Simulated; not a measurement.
The system is Cu.

```
CELL_PARAMETERS angstrom
2.53410 0.00000 0.00000
-1.26705 2.19459 0.00000
0.00000 0.00000 4.11257
ATOMIC_POSITIONS crystal
Cu 0.66667 0.33333 0.75000
Cu 0.33333 0.66667 0.25000
```

This isn't the form of Cu at room conditions, which is fcc.

Base run:

| Property | Result |
| --- | --- |
| Program | unnamed code |
| Functional | r2SCAN |
| Potentials or basis | all-electron LAPW, scalar-relativistic |
| Cutoff | 304 eV (chosen from the basis error) |
| Basis error allowed | 0.001 eV/atom |
| k mesh | 12 × 12 × 7 |
| Occupations | fermi-dirac, width 0.05 eV |
| Spin | no spin polarisation |

Its results: pressure 0.3 GPa.

Question: The run is repeated on the same cell with these changes: functional from r2SCAN to LDA. What comes out?

Answer: Pressure -7.9 GPa.

Cost: of two timed runs behind this, the shorter took 12 s of wall time and the longer 14 s, on one thread of AMD EPYC 7R43 (Zen 3) or Intel Xeon 6975P-C (Granite Rapids). Shared hosts; development build.
